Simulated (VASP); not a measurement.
The system is TaAgO3.

```
Ta Ag O
1.0
     2.76405    1.59583    4.57197
    -2.76405    1.59583    4.57197
     0.00000   -3.19165    4.57197
Ta Ag O
2 2 6
Cartesian
  0.0000 0.0000 0.0000
  0.0000 0.0000 6.8580
  0.0000 0.0000 3.4180
  0.0000 0.0000 10.2760
  0.3038 1.6423 8.0147
  -1.5741 -0.5581 8.0147
  1.2704 -1.0842 8.0147
  1.4937 0.5116 5.7287
  -0.3038 -1.5494 5.7287
  -1.1899 1.0378 5.7287
```

| Quantity | Value |
| --- | --- |
| Program | VASP 6.6.1 |
| Task | relaxation of cell and atoms |
| Functional | PBEsol |
| Potentials or basis | VASP PAW PBE potentials, release 64 (Ta_pv, Ag, O) |
| Cutoff | 600 eV |
| k mesh | 6 × 6 × 6 |
| Occupations | gaussian, width 0.03 eV |
| Spin | no spin polarisation |

At the start: pressure 0.6 GPa; volume 12.10 Å³/atom.

**Question.** How do energy, volume and symmetry change on relaxing?

**Answer.** Over 18 steps the energy falls by 15.9 meV/atom and the volume is 11.96 Å³/atom (-1.1 %); space group R-3c (No. 167, to 0.05 Å).

Step by step:
```tsv
step	energy change (eV)	largest force (eV/Å)	pressure (GPa)	volume (Å³)
1	0.0000	0.7967	0.58	121.00
2	-0.1096	0.1709	-1.98	121.77
3	-0.1119	0.1127	-2.31	121.92
4	-0.1071	0.2797	3.31	118.93
5	-0.1239	0.1700	0.18	120.53
6	-0.1326	0.1457	0.24	120.36
7	-0.1484	0.1271	0.52	119.85
8	-0.1273	0.2960	1.32	118.82
9	-0.1501	0.1468	0.70	119.64
10	-0.1547	0.0821	-0.76	120.21
11	-0.1547	0.0824	-0.77	120.21
12	-0.1584	0.0104	-0.24	119.80
13	-0.1587	0.0183	-0.06	119.66
14	-0.1590	0.0087	0.07	119.59
15	-0.1590	0.0097	0.21	119.51
16	-0.1590	0.0062	0.15	119.53
17	-0.1591	0.0098	-0.16	119.69
18	-0.1591	0.0068	-0.01	119.62
```

Final structure:
```cif
data_structure
_symmetry_space_group_name_H-M 'P 1'
_symmetry_Int_Tables_number 1
_cell_length_a 5.5866
_cell_length_b 5.5866
_cell_length_c 5.5866
_cell_angle_alpha 58.697
_cell_angle_beta 58.697
_cell_angle_gamma 58.697
_cell_volume 119.62
loop_
_atom_site_label
_atom_site_type_symbol
_atom_site_fract_x
_atom_site_fract_y
_atom_site_fract_z
_atom_site_occupancy
Ta1 Ta 0.00066 0.00066 0.00066 1
Ta2 Ta 0.50066 0.50066 0.50066 1
Ag1 Ag 0.25020 0.25020 0.25020 1
Ag2 Ag 0.75020 0.75020 0.75020 1
O1 O 0.81958 0.68152 0.25024 1
O2 O 0.25024 0.81958 0.68152 1
O3 O 0.68152 0.25024 0.81958 1
O4 O 0.75024 0.18152 0.31958 1
O5 O 0.18152 0.31958 0.75024 1
O6 O 0.31958 0.75024 0.18152 1
```

Caveat: the PAW data sets were made with another functional, which shifts forces and pressure a little.

Cost: the PBEsol cell relaxation behind this (10 atoms in its input) took 13 min of wall time on 4 MPI ranks of Intel Xeon Platinum 8559C (Emerald Rapids). Launch command: `mpirun -np 4 vasp_std > vasp.out`. The host was shared with other jobs.
